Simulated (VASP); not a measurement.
A run of VASP 6.6.1 is set up as follows.

Contents of INCAR:

```
  PREC = Accurate
  ENCUT = 520
  EDIFF = 1E-6
  ISMEAR = 0
  SIGMA = 0.02
  LREAL = False
  LASPH = True
  NELM = 100
  ALGO = Normal
  ISIF = 2
  LWAVE = False
  LCHARG = False
  GGA = PE
  NBANDS = 26
```

Contents of KPOINTS:

```
regular mesh
0
Gamma
  8 8 4
```

POSCAR

```
CdTe
1.0
    2.3605410000     -4.0361500000      0.0000000000
    2.3605410000      4.0361500000      0.0000000000
    0.0000000000      0.0000000000      7.6369030000
Cd Te
2 2
Direct
    0.8484730000      0.1515270000      0.9998270000
    0.1515270000      0.8484730000      0.4998270000
    0.1821900000      0.8178100000      0.8751730000
    0.7906832460      0.2423642630      0.3618298948
```

Potentials or basis: VASP PAW PBE potentials, release 64 (Cd, Te).

Run with:

```bash
$ cat potpaw_PBE.64/Cd/POTCAR potpaw_PBE.64/Te/POTCAR > POTCAR
$ mpirun -np 1 vasp_std > vasp.out
```

Problem. What does it give for the pressure?

Solution. 0.3 GPa.

Problem. What does it give for the band gap on the k mesh?

Solution. 0.49 eV, direct.

Problem. What does it give for the largest force?

Solution. 0.986 eV/Å.

Stress tensor (GPa, compression positive):
```
 1.66  0.50  0.51
 0.50 -1.25  0.74
 0.51  0.74  0.55
```

Caveat: spin-orbit coupling is left out, which moves the levels of the heavy elements.

The PBE single point behind this (4 atoms in its input) took 4.4 min (wall time) on one MPI rank of AMD EPYC 9R14 (Zen 4). The host was shared with other jobs.
